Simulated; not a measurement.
# LaSi3Ir (I4mm): settings compared

The runs below take LaSi3Ir through relaxation of cell and atoms, with LDA, PBE.

Program: an electronic-structure code. These are calculated values, not measurements. Logs are shortened: lines on timing, memory, paths and dates and some standing lists are left out, and cuts for length are marked.

## (1) The crystal as given

It takes space group I4mm (No. 107, tetragonal). Conventional cell: a = 4.278 Å, b = 4.278 Å, c = 9.830 Å, α = 90.00°, β = 90.00°, γ = 90.00°. Ir (site symmetry 4mm) has 5 Si at 2.38 to 2.40 Å as nearest neighbours. La (site symmetry 4mm) has 12 Si at 3.15 to 3.34 Å and 5 Ir at 3.39 Å as nearest neighbours. Si (site symmetry 4mm) is surrounded by 1 Ir at 2.40 Å and 4 Si at 2.60 Å. Si (site symmetry 2mm) is surrounded by 2 Ir at 2.38 Å and 2 Si at 2.60 Å.

## (2) Relaxation of cell and atoms, LDA

Input file input.yaml:

```yaml
crystal:
  lattice:
    - [-2.139, 2.139, 4.915]
    - [2.139, -2.139, 4.915]
    - [2.139, 2.139, -4.915]
  atoms:
    - { symbol: Ir, position: [0.6553, 0.6553, 0.0] }
    - { symbol: La, position: [0.0, 0.0, 0.0] }
    - { symbol: Si, position: [0.4112, 0.4112, 0.0] }
    - { symbol: Si, position: [0.2615, 0.7615, 0.5] }
    - { symbol: Si, position: [0.7615, 0.2615, 0.5] }
hamiltonian:
  xc: lda
  pseudopotentials: { kind: paw }
kpoints:
  mp_grid: { grid: [7, 7, 7] }
scf:
  occupations: { method: fermi_dirac, width: 0.05 }
output:
  forces: true
  stress: true
  eigenvalues: true
relax:
  f_tol: 0.01
  max_steps: 40
  cell: { stress_tol: 0.05 }
```

Potentials or basis: built-in PAW.

Command:

```
$ dft run input.yaml --threads 2 --pin off --max-ram 5632MiB --backend cpu --events-out ev --progress --plain --runs-dir out
```

Log:

```text
Warning: RAYON_NUM_THREADS=2 ignored (pool sized by the plan → 2); use --threads N
Engine: dft, aarch64-unknown-linux-gnu
Pseudopotentials: kind: paw
Pseudopotential: Ir, paw, valence charge 17, recommended cutoff 420 eV (normal), Ir.paw
Pseudopotential: La, paw, valence charge 11, recommended cutoff 420 eV (normal), La.paw
Pseudopotential: Si, paw, valence charge 4, recommended cutoff 420 eV (normal), Si.paw
Functional definition: SPW92
  exchange = slater_x
  correlation = pw_c
Crystal: 5 atoms, lattice volume = 89.951 Å³
Basis set: ecut = 420 eV, 1753 PW (Γ)
Bands: 25, of which v1, the nominal top of the filled ones, is band 20 counted from 1 (19 counted from 0)
Symmetry: 8 space group operations
Space group: I4mm (ITA 107), of the structure as read, at distance tolerance 4.5e-5 Å
k-points: 40 of 343 (time reversal used)
Non-local potential: Ir, projectors of the file, l = 0: 3, l = 1: 2, l = 2: 2, l = 3: 1
Non-local potential: La, projectors of the file, l = 0: 3, l = 1: 2, l = 2: 2, l = 3: 3
Non-local potential: Si, projectors of the file, l = 0: 2, l = 1: 2, l = 2: 2
PAW form: soft (Blöchl's): semilocal exchange-correlation on the pseudo side does not see the compensation charge
PAW frozen core: Ir, regenerated for the run's functional, and the local potential with it (the file was generated under x = pbe(κ = 0.804, μ = 0.2195149727645171), c = pbe(β = 0.06672455060314922))
PAW frozen core: La, regenerated for the run's functional, and the local potential with it (the file was generated under x = pbe(κ = 0.804, μ = 0.2195149727645171), c = pbe(β = 0.06672455060314922))
PAW frozen core: Si, regenerated for the run's functional, and the local potential with it (the file was generated under x = pbe(κ = 0.804, μ = 0.2195149727645171), c = pbe(β = 0.06672455060314922))
PAW one-centre angular grid: Ir, 590 points (default); XC on 64 Gauss nodes
PAW one-centre angular grid: La, 590 points (default); XC on 64 Gauss nodes
PAW one-centre angular grid: Si, 110 points (default); XC on 64 Gauss nodes
Initial density: superposition of atomic densities (neutral atoms: chi_scale 0, normalization atom), corrected by the library's trained network
Initial wavefunctions: pseudopotential atomic-orbital guess
Functional: x = slater, c = lda
SCF iter   1: F=—  HF=-19570.029031 eV  |F-HF|=—  |Δ(HF+E_count)|=         —  Δρ=6.36e-3  dr2=3.74e-2  ethr=1.77e-3  ⟨swp⟩=5.8  Hψ=4638  notcnv=0
preconditioner: auto → Kerker (q_TF=auto, 2.384 Å⁻¹)  [metal: Δε(μ)=0.037 eV  Ē_g=8.449 eV  σ=0.050 eV  W_gap=0.18  n_scr=14 (ndim 8)  ℏωp=21.4 eV  f_vac=0.000  D(μ)=1.54/eV (n_scr^D=10)]
SCF iter   2: F=—  HF=-19570.022655 eV  |F-HF|=—  |Δ(HF+E_count)|=   6.38e-3  Δρ=3.32e-3  dr2=8.43e-3  ethr=9.35e-5  ⟨swp⟩=3.0  Hψ=2214  notcnv=0  defer=4
SCF iter   3: F=—  HF=-19570.020908 eV  |F-HF|=—  |Δ(HF+E_count)|=   1.75e-3  Δρ=1.32e-3  dr2=2.25e-3  ethr=2.11e-5  ⟨swp⟩=3.0  Hψ=1813  notcnv=0  defer=4
[... 74 lines left out ...]
relax step   7: F+E_penalty+E_count = -19570.06028656 eV  Δ(F+E_penalty+E_count) = +5.127e-4 eV  max|allowed force component| = 1.025e-3 eV/Å  Δτ_max = 0.0000 Å  P = -0.005 GPa  Ω = 87.299 Å³  stress off target by 6.06e-3 GPa  SCF on the basis re-selected at this cell (its energy is not comparable with the rows above)  (4 SCF iters)
basis re-selected at this cell: Δ(F+E_penalty+E_count) = +5.127e-4 eV, ΔP = -0.005 GPa vs the last step (what re-selecting the basis moved, of the pressure what is left beyond the Pulay correction that the steps carried, after the strain that the cell walked since its last selection, with what the two solves' SCF thresholds leave and, on support functions, any second-order correction that the steps lacked; it is no measure of the basis error at this ecutwfc). This SCF's stress stands 6.06e-3 GPa from its target on what of the cell is left free (relax.cell.stress_tol is 5.00e-2 GPa) and its largest allowed force component is 1.03e-3 eV/Å (relax.f_tol is 1.00e-2 eV/Å): within both
SCF converged after 4 iterations
Free energy (F): -19570.060287 eV
Harris-Foulkes:  -19570.060287 eV  (|F-HF|=7.28e-12)
Internal energy: -19570.049073 eV  (E = F + TS)
E sigma→0 (E₀):  -19570.054680 eV
Entropy (-TS):   -0.011214 eV (-2.243 meV/atom)
Fermi energy:    13.754772 eV
--- Per-component energies (eV) ---
  E_band       = -199.221339
  E_kinetic    = 947.533100
  E_local      = -2470.059187  (includes V_loc(G=0)·N_el)
  E_nonlocal   = 259.367562
  E_hartree    = 987.869296
  E_xc         = -575.550096
  E_vxc        = -596.951846  (∫ρ·V_xc dr)
  E_paw        = -15656.157468  (= ΣΔE_a)
  E_vpaw       = -314.849729  (= ΣTr[D̂ρ^β])
  E_aug_tail   = 0.000079  (compensation charges beyond the density's cutoff)
  E_ewald      = -3064.039669
  E_core_change = 0.987311  (= ΣΔE_core)
  E_smearing   = -0.011214  (= −TS)
  E_closure    = 0.000000  (closes the sum)
  Σ components = -19570.060287   (vs F -19570.060287, Δ=0.00e0)
--- Forces (eV/Å), atoms counted from 1 ---
  atom   1  Ir    -0.00000000     0.00000000     0.00102517
  atom   2  La     0.00000000     0.00000000    -0.00027287
  atom   3  Si    -0.00000000     0.00000000    -0.00074186
  atom   4  Si    -0.00000000     0.00000000    -0.00000519
  atom   5  Si     0.00000000     0.00000000    -0.00000519
  max |Σ_I F_I| component: 5.82e-8 eV/Å
--- Stress (GPa, compression-positive) ---
       -0.006062       0.000000      -0.000000
        0.000000      -0.006062       0.000000
       -0.000000      -0.000000      -0.001817
  P = ⅓ Tr σ = -0.0046 GPa (-0.046 kbar)
--- Band table (eV; the first three rows and the last of 40) ---
  k-point 0: bands = ["-78.5255", "-35.4014", "-35.4014", "-35.3861", "-18.4710", "-2.4694", "-2.1696", "-2.1696", "1.7791", "6.9542", "6.9559", "8.4282", "8.4282", "9.5365", "10.3402", "10.5243", "10.9353", "12.0648", "12.0648", "13.8840", "13.8840", "15.0427", "15.7378", "15.9265", "16.0423"]
  k-point 1: bands = ["-78.5255", "-35.4019", "-35.4019", "-35.3860", "-18.4631", "-2.4526", "-2.2815", "-2.2349", "2.2067", "6.3935", "6.8901", "8.0579", "8.6816", "9.9379", "10.3033", "10.7988", "10.9868", "12.1302", "12.2833", "12.7275", "13.6077", "15.2258", "15.9033", "15.9878", "16.0116"]
  k-point 2: bands = ["-78.5255", "-35.4029", "-35.4029", "-35.3856", "-18.4458", "-2.4792", "-2.3851", "-2.3767", "3.2010", "5.6124", "6.5441", "7.9342", "9.2746", "9.3714", "9.7953", "10.6180", "11.4070", "11.7261", "12.0775", "12.4882", "14.7521", "15.6476", "15.8459", "15.9889", "16.1164"]
  k-point 39: bands = ["-78.5255", "-35.4019", "-35.4014", "-35.3861", "-18.4640", "-2.6728", "-2.2713", "-2.1677", "3.0168", "5.5236", "6.5214", "8.6991", "8.9144", "9.0311", "10.4126", "10.6121", "11.0864", "11.7733", "13.7640", "14.2941", "14.7208", "15.2756", "15.3548", "15.6886", "15.9985"]
--- Relaxed structure (6 steps of the walk, 5 accepted, 1 SCFs on fresh bases) ---
  F+E_penalty+E_count = -19570.06028656 eV   max|allowed force component| = 1.025e-3 eV/Å   (the final SCF, on the basis selected at the relaxed cell)
  cell:  # Å, volume = 87.2992 Å³
    - [-2.1154707825853394, 2.1154707825853394, 4.876815701953902]
    - [2.1154707825853394, -2.1154707825853394, 4.876815701953902]
    - [2.1154707825853394, 2.1154707825853394, -4.876815701953902]
  atoms:
    - { symbol: Ir, position: [0.653561816768161, 0.653561816768161, 1.2350462326924462e-33] }
    - { symbol: La, position: [-0.001561400135682607, -0.001561400135682607, 5.355563484705237e-35] }
    - { symbol: Si, position: [0.4123148854557194, 0.4123148854557194, -1.8822002139194494e-33] }
    - { symbol: Si, position: [0.262592348955901, 0.7625923489559008, 0.49999999999999994] }
    - { symbol: Si, position: [0.7625923489559008, 0.262592348955901, 0.49999999999999994] }
```

Run time: 38 s. Hardware: 2 threads of Arm Neoverse V2, shared host; peak memory 0.4 GiB.

Results:

| Quantity | Value |
| --- | --- |
| Free energy | -19570.0603 eV |
| Relaxed volume | 17.46 Å³/atom |
| Relaxed cell | a = 5.721 Å, b = 5.721 Å, c = 5.721 Å, α = 136.60°, β = 136.60°, γ = 63.05° |
| Space group after relaxing (to 0.05 Å) | I4mm (No. 107) |
| Energy gained by relaxing | 8.0 meV/atom |
| Ionic steps | 6 |
| Pressure after relaxing | 0.0 GPa |
| Band gap on the k mesh | none (metal or under the smearing width) |

Step by step:
```
step  energy change (eV)  largest force (eV/Å)  volume (Å³)
   1              0.0000                0.2789        89.95
   2             -0.0319                0.2482        86.32
   3             -0.0398                0.0795        87.26
   4             -0.0404                0.0108        87.30
   5             -0.0404                0.0011        87.30
   6             -0.0399                0.0010        87.30
```

Final structure:
```
Ir La Si
1.0
    -2.11547    2.11547    4.87682
     2.11547   -2.11547    4.87682
     2.11547    2.11547   -4.87682
Ir La Si
1 1 3
Cartesian
  0.0000 0.0000 6.3746
  0.0000 0.0000 -0.0152
  0.0000 0.0000 4.0216
  2.1155 0.0000 2.5612
  0.0000 2.1155 2.5612
```

Levels at points of the mesh, in eV from the Fermi level:
| k point | band 18 | band 19 | band 20 | band 21 | band 22 | band 23 |
| --- | --- | --- | --- | --- | --- | --- |
| (0.00, 0.00, 0.00) | -1.69 | -1.69 | 0.13 | 0.13 | 1.29 | 1.98 |

Caveat: the plane-wave basis is chosen anew once the cell has moved, so the energies of steps on either side of that aren't comparable; the PAW data sets come from PBE, with cores solved anew for the run's functional, which leaves a small shift of forces and pressure. The run has no spin-orbit coupling, so splittings on Ir, La are missing.

## (3) Relaxation of cell and atoms, PBE

input.yaml: that of step 2 with these lines changed.

```diff
@@ -12,3 +12,3 @@
 hamiltonian:
-  xc: lda
+  xc: pbe
   pseudopotentials: { kind: paw }
```

Potentials or basis: built-in PAW.

Command:

```
$ dft run input.yaml --threads 2 --pin off --max-ram 5632MiB --backend cpu --events-out ev --progress --plain --runs-dir out
```

Log:

```text
Warning: RAYON_NUM_THREADS=2 ignored (pool sized by the plan → 2); use --threads N
Engine: dft, aarch64-unknown-linux-gnu
Pseudopotentials: kind: paw
Pseudopotential: Ir, paw, valence charge 17, recommended cutoff 420 eV (normal), Ir.paw
Pseudopotential: La, paw, valence charge 11, recommended cutoff 420 eV (normal), La.paw
Pseudopotential: Si, paw, valence charge 4, recommended cutoff 420 eV (normal), Si.paw
Functional definition: PBE
  parameter kappa = 0.804
  parameter beta = 0.06672455060314922
  exchange = pbe_x(kappa = kappa, mu = beta*pi^2/3)
  correlation = pbe_c(beta = beta)
Crystal: 5 atoms, lattice volume = 89.951 Å³
Basis set: ecut = 420 eV, 1753 PW (Γ), exchange–correlation on 80×80×80 points (8 copies of the dense FFT grid, shifted against one another)
Bands: 25, of which v1, the nominal top of the filled ones, is band 20 counted from 1 (19 counted from 0)
Symmetry: 8 space group operations
Space group: I4mm (ITA 107), of the structure as read, at distance tolerance 4.5e-5 Å
k-points: 40 of 343 (time reversal used)
Non-local potential: Ir, projectors of the file, l = 0: 3, l = 1: 2, l = 2: 2, l = 3: 1
Non-local potential: La, projectors of the file, l = 0: 3, l = 1: 2, l = 2: 2, l = 3: 3
[... 95 lines left out ...]
  atom   1  Ir     0.00000000     0.00000000    -0.00389031
  atom   2  La     0.00000000     0.00000000    -0.00015165
  atom   3  Si    -0.00000000     0.00000000     0.00362835
  atom   4  Si    -0.00000000     0.00000000     0.00020770
  atom   5  Si     0.00000000     0.00000000     0.00020770
  max |Σ_I F_I| component: 1.80e-6 eV/Å
--- Stress (GPa, compression-positive) ---
        0.005963       0.000000      -0.000000
        0.000000       0.005963       0.000000
       -0.000000       0.000000       0.004955
  P = ⅓ Tr σ = 0.0056 GPa (0.056 kbar)
--- Band table (eV; the first three rows and the last of 40) ---
  k-point 0: bands = ["-78.8687", "-35.8031", "-35.8031", "-35.7804", "-19.0730", "-3.0440", "-2.7949", "-2.7949", "1.5395", "6.5751", "6.6195", "8.1383", "8.1383", "9.1616", "9.9775", "10.2227", "10.5782", "11.6658", "11.6658", "13.3645", "13.3645", "14.4607", "15.1578", "15.4028", "15.5038"]
  k-point 1: bands = ["-78.8687", "-35.8034", "-35.8034", "-35.7803", "-19.0668", "-3.0301", "-2.8827", "-2.8483", "1.9339", "6.0557", "6.5207", "7.7784", "8.3978", "9.5533", "9.9863", "10.4386", "10.6044", "11.6946", "11.8719", "12.2775", "13.0692", "14.6871", "15.3613", "15.4486", "15.4727"]
  k-point 2: bands = ["-78.8686", "-35.8042", "-35.8042", "-35.7801", "-19.0532", "-3.0455", "-2.9747", "-2.9652", "2.8869", "5.2776", "6.1851", "7.6296", "8.9613", "9.0197", "9.4867", "10.2734", "11.0351", "11.2958", "11.5956", "12.0374", "14.2142", "15.1068", "15.3278", "15.4531", "15.5687"]
  k-point 39: bands = ["-78.8687", "-35.8034", "-35.8031", "-35.7804", "-19.0677", "-3.1989", "-2.8771", "-2.7934", "2.6404", "5.1791", "6.1853", "8.4163", "8.6205", "8.7636", "10.0972", "10.2380", "10.6932", "11.3417", "13.3008", "13.7806", "14.2641", "14.7657", "14.8617", "15.1675", "15.4345"]
--- Relaxed structure (5 steps of the walk, 5 accepted, 1 SCFs on fresh bases) ---
  F+E_penalty+E_count = -20097.10781544 eV   max|allowed force component| = 3.891e-3 eV/Å   (the final SCF, on the basis selected at the relaxed cell)
  cell:  # Å, volume = 91.3945 Å³
    - [-2.148918710879748, 2.148918710879748, 4.947890030139745]
    - [2.148918710879748, -2.148918710879748, 4.947890030139745]
    - [2.148918710879748, 2.148918710879748, -4.947890030139745]
  atoms:
    - { symbol: Ir, position: [0.6539554464153277, 0.6539554464153277, -4.790640916325282e-34] }
    - { symbol: La, position: [-0.0018032633517141004, -0.0018032633517141004, 6.428206109538165e-34] }
    - { symbol: Si, position: [0.4121480322699739, 0.4121480322699739, -1.443284143125731e-33] }
    - { symbol: Si, position: [0.2625998923332063, 0.7625998923332061, 0.49999999999999994] }
    - { symbol: Si, position: [0.7625998923332061, 0.2625998923332063, 0.49999999999999994] }
```

It took 31 s on 2 threads of Arm Neoverse V2, shared host; peak memory 0.42 GiB.

What came out:

| Property | Result |
| --- | --- |
| Free energy | -20097.1078 eV |
| Relaxed volume | 18.28 Å³/atom |
| Relaxed cell | a = 5.807 Å, b = 5.807 Å, c = 5.807 Å, α = 136.56°, β = 136.56°, γ = 63.12° |
| Space group after relaxing (to 0.05 Å) | I4mm (No. 107) |
| Energy gained by relaxing | 3.5 meV/atom |
| Ionic steps | 6 |
| Pressure after relaxing | 0.0 GPa |
| Largest force after relaxing | 0.004 eV/Å |
| Band gap on the k mesh | none (metal or under the smearing width) |

Forces on the atoms (eV/Å):
```
Ir   0.000  0.000 -0.004
La   0.000  0.000  0.000
Si   0.000  0.000  0.004
Si   0.000  0.000  0.000
Si   0.000  0.000  0.000
```

Step by step:
```csv
step,energy change (eV),largest force (eV/Å),volume (Å³)
1,0.0000,0.4203,89.95
2,-0.0130,0.1982,91.87
3,-0.0169,0.0394,91.46
4,-0.0172,0.0214,91.39
5,-0.0172,0.0039,91.39
6,-0.0175,0.0039,91.39
```

Final structure:
```
Ir La Si
1.0
    -2.14892    2.14892    4.94789
     2.14892   -2.14892    4.94789
     2.14892    2.14892   -4.94789
Ir La Si
1 1 3
Direct
  0.65396 0.65396 0.00000
  0.99820 0.99820 0.00000
  0.41215 0.41215 0.00000
  0.26260 0.76260 0.50000
  0.76260 0.26260 0.50000
```

Caveat: the plane-wave basis is chosen anew once the cell has moved, so the energies of steps on either side of that aren't comparable. Zero-point motion and thermal expansion aren't in these numbers.

## (4) Relaxation of cell and atoms, PBE, target pressure 2 GPa, at which the enthalpy is minimised

input.yaml: that of step 3 with these lines changed.

```diff
@@ -25,2 +25,2 @@
   max_steps: 40
-  cell: { stress_tol: 0.05 }
+  cell: { stress_tol: 0.05, p_target: 2.0 }
```

Command:

```
$ dft run input.yaml --threads 2 --pin off --max-ram 5632MiB --backend cpu --events-out ev --progress --plain --runs-dir out
```

It took 31 s on 2 threads of Arm Neoverse V2, shared host; peak memory 0.42 GiB.

The run converged. Its results:

| Property | Result |
| --- | --- |
| Free energy | -20097.0991 eV |
| Relaxed volume | 18.00 Å³/atom |
| Relaxed cell | a = 5.779 Å, b = 5.779 Å, c = 5.779 Å, α = 136.59°, β = 136.59°, γ = 63.07° |
| Space group after relaxing (to 0.05 Å) | I4mm (No. 107) |
| Energy change on relaxing (the enthalpy is what falls) | -1.7 meV/atom |
| Ionic steps | 6 |
| Pressure after relaxing | 2.0 GPa |
| Band gap on the k mesh | none (metal or under the smearing width) |

Step by step:
```
step  energy change (eV)  largest force (eV/Å)  volume (Å³)
   1              0.0000                0.4203        89.95
   2             -0.0065                0.2114        90.03
   3             -0.0081                0.0173        89.94
   4             -0.0088                0.0101        89.98
   5             -0.0087                0.0013        89.98
   6             -0.0087                0.0013        89.98
```

Final structure:
```cif
data_structure
_symmetry_space_group_name_H-M 'P 1'
_symmetry_Int_Tables_number 1
_cell_length_a 5.7787
_cell_length_b 5.7787
_cell_length_c 5.7787
_cell_angle_alpha 136.591
_cell_angle_beta 136.591
_cell_angle_gamma 63.068
_cell_volume 89.98
loop_
_atom_site_label
_atom_site_type_symbol
_atom_site_fract_x
_atom_site_fract_y
_atom_site_fract_z
_atom_site_occupancy
Ir1 Ir 0.65340 0.65340 0.00000 1
La1 La 0.99871 0.99871 0.00000 1
Si1 Si 0.41149 0.41149 0.00000 1
Si2 Si 0.26295 0.76295 0.50000 1
Si3 Si 0.76295 0.26295 0.50000 1
```

Levels at points of the mesh, in eV from the Fermi level:
```csv
k point,band 16,band 17,band 18,band 19,band 20,band 21,band 22,band 23,band 24,band 25
"(0.00, 0.00, 0.00)",-3.09,-2.71,-1.63,-1.63,0.13,0.13,1.21,1.96,2.18,2.29
```

Caveat: the plane-wave basis is chosen anew once the cell has moved, so the energies of steps on either side of that aren't comparable.

[end of part 1 of 2]
